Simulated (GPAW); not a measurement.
NbPd2:

```xyz
3
Lattice="-1.4176 1.9723 4.2205 1.4176 -1.9723 4.2205 1.4176 1.9723 -4.2205" Properties=species:S:1:pos:R:3 pbc="T T T"
Pd    0.0000    0.0000    2.8144
Pd    0.0000    0.0000    5.6265
Nb    0.0000    0.0000    0.0000
```

The cell comes from a database or a generator and needn't be the stable form of this composition.

Base run:

```yaml
Program: GPAW 26.7.0
Functional: PBEsol
Potentials_or_basis: PAW data sets generated in the run's folder for this functional
Cutoff: 600 eV
Basis: pw
k_mesh: 8 × 8 × 8
Occupations: fermi-dirac, width 0.05 eV
Spin: no spin polarisation
```

Its results: pressure -6.7 GPa; largest force 0.054 eV/Å.

**Question.** The run is repeated on the same cell with these changes: functional from PBEsol to LDA; potentials or basis from PAW data sets generated in the run's folder for this functional to the program's PAW data sets (release 1.2.1) made for this functional. What comes out?

**Answer.** Pressure -11.9 GPa; largest force 0.068 eV/Å.

Not every run made on this cell is shown here.

Wall-clock times with 3 atoms in the input: PBEsol band structure, 3.6 min on one thread of Intel Xeon Platinum 8375C (Ice Lake); LDA band structure, 4.3 min on one thread of Arm Neoverse V2. The times give a sense of scale, and aren't a controlled comparison. The hosts were shared with other jobs, which can slow a run.
